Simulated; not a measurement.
# CsI: strong compression

The task here is to estimate one member of a computed series from the others.

Method: DFT PBEsol, with the methods named in each step.

### The starting structure

It takes space group Fm-3m (No. 225, cubic). Conventional cell: a = 7.810 Å, b = 7.810 Å, c = 7.810 Å, α = 90.00°, β = 90.00°, γ = 90.00°. Cs (site symmetry m-3m) has 6 I at 3.91 Å as nearest neighbours. I (site symmetry m-3m) has 6 Cs at 3.91 Å as nearest neighbours.

Structure file:

```
Cs I
1.0
     0.00000    3.90508    3.90508
     3.90508    0.00000    3.90508
     3.90508    3.90508    0.00000
Cs I
1 1
Direct
  0.00000 0.00000 0.00000
  0.50000 0.50000 0.50000
```

Whether this phase is the stable one at these pressures isn't tested.

Atoms are numbered in the order of the input: Cs1, I2.

Set-up of the first run:

Contents of input.yaml:

```yaml
crystal:
  lattice:
    - [0.0, 3.905081252, 3.905081252]
    - [3.905081252, 0.0, 3.905081252]
    - [3.905081252, 3.905081252, 0.0]
  atoms:
    - { symbol: Cs, position: [0.0, 0.0, 0.0] }
    - { symbol: I, position: [0.5, 0.5, 0.5] }
kpoints:
  mp_grid: { grid: [6, 6, 6] }
  band_path:
    path:
      - [0.0, 0.0, 0.0]
      - [0.5, 0.0, 0.5]
      - [0.625, 0.25, 0.625]
      - [0.375, 0.375, 0.75]
      - [0.0, 0.0, 0.0]
      - [0.5, 0.5, 0.5]
      - [0.5, 0.25, 0.75]
      - [0.5, 0.0, 0.5]
    npoints: 14
scf:
  occupations: { method: fermi_dirac, width: 0.03 }
hamiltonian:
  xc: pbesol
  pseudopotentials: { kind: all_electron, lapw: { basis_error: 0.001 } }
output:
  forces: true
  stress: true
  eigenvalues: true
  populations: true
```

Started as:

```sh
dft run input.yaml --threads 1 --pin off --max-ram 2048MiB --backend cpu --events-out ev --progress --plain --runs-dir out
```

Among the steps run: The reference volume, LAPW; Volume scaled by 0.6, LAPW; Volume scaled by 0.5, LAPW; Volume scaled by 0.4, LAPW; Volume scaled by 0.4, crystal datasets.

One of the session's tables, all rows but one given; the rest of the session is left out.

| method | volume over the first | volume (Å³/atom) | pressure (GPa) |
| --- | --- | --- | --- |
| LAPW | 1 | 59.551 | -0.56 |
| LAPW | 0.6 | 35.731 | 14.51 |
| LAPW | 0.5 | 29.776 | 32.56 |
| LAPW | 0.4 | 23.820 | 71.88 |
| PAW | 1 | 59.551 | -0.56 |
| PAW | 0.6 | 35.731 | 14.51 |
| PAW | 0.5 | 29.776 | 32.56 |
| PAW | 0.4 | ? | ? |
| crystal datasets | 0.4 | 23.820 | 71.87 |

**Question.** Estimate the row for PAW, 0.4.

**Answer.** volume (Å³/atom): 23.820; pressure (GPa): 71.91.

Caveats from the session: Rows by PAW come from runs of the same series that aren't printed here. Warnings in the runs' records: gradients without spin orbit, crystal datasets made.

Cost: 9 timed runs behind this (inputs of 2 atoms) needed 3.1 to 8.5 s of wall time each (median 4.9 s), on one thread of Intel Xeon Platinum 8581C (Emerald Rapids). The hosts were shared, and the program was a development build.
